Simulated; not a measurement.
# Relaxing MoIr

Level of theory: DFT PBE, scalar-relativistic, plane waves, PAW. Cutoff 420 eV, Γ-centred k mesh, Gaussian smearing, no spin polarisation in the final step.

A relaxed cell is given with its space group left out.

```
CELL_PARAMETERS angstrom
4.45569 0.00000 0.00000
0.00000 2.77326 0.00000
0.00000 0.00000 4.84332
ATOMIC_POSITIONS crystal
Mo 0.25000 0.00000 0.17050
Mo 0.75000 0.00000 0.82950
Ir 0.25000 0.50000 0.67543
Ir 0.75000 0.50000 0.32457
```

Formation energies are uncorrected and refer to the elements' standard structures at the same level.

(1) What space group does it have?

(2) How far does it lie from the elements in energy?

(3) Is it a metal?

## Answers

(1) Pmma (No. 51). Conventional cell: a = 4.456 Å, b = 2.773 Å, c = 4.843 Å. Mo has 8 Ir at 2.73–2.81 Å and 4 Mo at 2.77 Å; Ir is coordinated by 8 Mo at 2.73–2.81 Å and 4 Ir at 2.77–2.80 Å.

(2) -0.33 eV/atom.

(3) Yes, bands cross the Fermi level on the 10×16×10 mesh.

The final run used a 10×16×10 mesh on its 4-atom cell and 0.10 eV smearing. For metals, differences of a few meV/atom aren't resolved. Spin–orbit coupling is left out.

Cost: 3 runs of about 6.9 core-minutes in all, on Intel Xeon Platinum 8259CL (Skylake/Cascade Lake) (shared hosts).